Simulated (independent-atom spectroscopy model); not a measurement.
Simulated survey. Each area is atoms × Dirac-Hartree-Slater cross section × dipole angular factor (unpolarised light) × TPP-2M mean free path, with flat transmission and tabulated elemental binding energies, so there are no chemical shifts. The TPP-2M gap parameter is set to 0, which shortens the paths if the solid is an insulator. At this photon energy non-dipole terms are ignored and TPP-2M is extrapolated. Listed are full shells bound by more than 14 eV, with kinetic energy above 150 eV and area above 1 % of the strongest (a doublet is listed only if both partners pass the cuts on binding and kinetic energy, and then whole if its stronger partner passes 1 %); Auger lines and the 2s levels of N, O and F are left out, and shallow levels are bands in real solids. Conditions: photon energy 2984.3 eV, 54.7° between source and analyser; density 3.065 g/cm³.

Task: Which composition gives this spectrum?

| binding energy (eV) | relative intensity |
| --- | --- |
| 20.1 | 3.2 |
| 21.6 | 1.7 |
| 38.9 | 2.5 |
| 134.2 | 8.5 |
| 136.0 | 5.9 |
| 162.5 | 6.9 |
| 163.6 | 3.5 |
| 188.0 | 1.2 |
| 230.9 | 17.3 |
| 270.0 | 25.8 |
| 280.3 | 13.7 |
| 358.7 | 15.1 |
| 1940.0 | 100.0 |
| 2007.0 | 50.6 |
| 2216.0 | 29.6 |
| 2472.0 | 78.3 |

In this model the signal per atom, relative to the largest, is 1.00 for the peak at 1940.0, 0.392 for the peak at 2472.0, 0.0178 for the peak at 188.0.

A. Sr₂BS₃
B. SrB₂S₄
C. Sr₃B₂S₆
D. Sr₂BS₆

Result: C. Assignments: 20.1 Sr 4p3/2, 21.6 Sr 4p1/2, 38.9 Sr 4s, 134.2 Sr 3d5/2, 136.0 Sr 3d3/2, 162.5 S 2p3/2, 163.6 S 2p1/2, 188.0 B 1s, 230.9 S 2s, 270.0 Sr 3p3/2, 280.3 Sr 3p1/2, 358.7 Sr 3s, 1940.0 Sr 2p3/2, 2007.0 Sr 2p1/2, 2216.0 Sr 2s, 2472.0 S 1s. Intensity over signal per atom gives Sr 100.0/1.00 ≈ 100, S 78.3/0.392 ≈ 200, B 1.2/0.0178 ≈ 67, in the ratio 3 : 6 : 2.
